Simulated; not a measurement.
**MgTe: equation of state**

The task here is to estimate one member of a computed series from the others.

Computed with an electronic-structure code (DFT PBE, scalar-relativistic, unless a step's input says otherwise).

**The starting structure**

The structure is hexagonal, space group P6_3mc (No. 186). The conventional cell has a = 4.540 Å, b = 4.540 Å, c = 7.395 Å, α = 90.00°, β = 90.00°, γ = 120.00°. Around Mg (site symmetry 3m) lie 4 Te at 2.74 to 2.79 Å. Te (site symmetry 3m) has 4 Mg at 2.74 to 2.79 Å as nearest neighbours.

As a file:

```cif
data_structure
_symmetry_space_group_name_H-M 'P6_3mc'
_symmetry_Int_Tables_number 186
_cell_length_a 4.5400
_cell_length_b 4.5400
_cell_length_c 7.3950
_cell_angle_alpha 90.000
_cell_angle_beta 90.000
_cell_angle_gamma 120.000
_cell_volume 132.00
loop_
_atom_site_label
_atom_site_type_symbol
_atom_site_symmetry_multiplicity
_atom_site_Wyckoff_symbol
_atom_site_fract_x
_atom_site_fract_y
_atom_site_fract_z
_atom_site_occupancy
Mg1 Mg 2 b 0.33333 0.66667 0.00000 1
Te1 Te 2 b 0.33333 0.66667 0.37000 1
```

The file gives the conventional cell by its symmetry; the runs use the cell typed in the input.

Atoms are numbered in the order of the input: Mg1, Mg2, Te3, Te4.

The first run:

Input file input.yaml:

```yaml
crystal:
  lattice:
    - [4.4473229131, 0.0, 0.0]
    - [-2.2236614566, 3.8514946216, 0.0]
    - [0.0, 0.0, 7.244039274]
  atoms:
    - { symbol: Mg, position: [0.3333333333, 0.6666666667, 0.0] }
    - { symbol: Mg, position: [0.6666666667, 0.3333333333, 0.5] }
    - { symbol: Te, position: [0.3333333333, 0.6666666667, 0.37] }
    - { symbol: Te, position: [0.6666666667, 0.3333333333, 0.87] }
kpoints:
  mp_grid: { grid: [9, 9, 5] }
  band_path:
    path:
      - [0.0, 0.0, 0.0]
      - [0.5, 0.0, 0.0]
      - [0.3333333333, 0.3333333333, 0.0]
      - [0.0, 0.0, 0.0]
      - [0.0, 0.0, 0.5]
      - [0.5, 0.0, 0.5]
      - [0.3333333333, 0.3333333333, 0.5]
      - [0.0, 0.0, 0.5]
      - [0.5, 0.0, 0.5]
    npoints: 5
scf:
  occupations: { method: fermi_dirac, width: 0.03 }
hamiltonian:
  xc: pbe
  pseudopotentials: { kind: all_electron, lapw: { basis_error: 0.0005 } }
output:
  forces: true
  stress: true
  eigenvalues: true
```

The run is started by

```bash
$ dft run input.yaml --threads 1 --pin off --max-ram 6144MiB --backend cpu --events-out ev --progress --plain --runs-dir out
```

Steps of the session up to this table: Volume × 0.94, LAPW; Volume × 0.94, PAW; Volume × 0.94, crystal datasets; Volume × 0.98, LAPW; Volume × 0.98, PAW; Volume × 0.98, crystal datasets; Volume × 1.01, LAPW; Volume × 1.01, PAW; Volume × 1.01, crystal datasets; Volume × 1.04, LAPW; Volume × 1.04, PAW; Volume × 1.04, crystal datasets.

One of the session's tables, all rows but one given; the rest of the session is left out.

```
          method  volume (Å³/atom)  pressure (GPa)  gap on the k mesh (eV)  largest force (eV/Å)
            LAPW            31.020            4.50                    2.83                 0.254
            LAPW            32.341            2.51                    2.63                 0.229
            LAPW            33.331            1.27                    2.49                 0.212
            LAPW            34.321            0.19                    2.36                 0.196
             PAW            31.020            4.50                    2.84                 0.254
             PAW            32.341            2.51                    2.64                 0.229
             PAW            33.331            1.26                    2.50                 0.212
             PAW            34.321            0.19                    2.36                 0.196
crystal datasets            31.020            4.50                    2.83                 0.254
crystal datasets            32.341            2.51                    2.63                 0.229
crystal datasets            33.331               ?                       ?                     ?
crystal datasets            34.321            0.19                    2.36                 0.196
```

Estimate the missing values for crystal datasets, 33.331.

As computed: pressure (GPa): 1.26; gap on the k mesh (eV): 2.49; largest force (eV/Å): 0.212.

To keep in mind: Warnings in the runs' records: gradients without spin orbit, crystal datasets made.

Time and hardware: 12 timed runs behind this (inputs of 4 atoms) took 9.7 to 72 s of wall time each (median 32 s), on one thread of Intel Xeon Platinum 8488C (Sapphire Rapids). The hosts were shared, and the program was a development build.
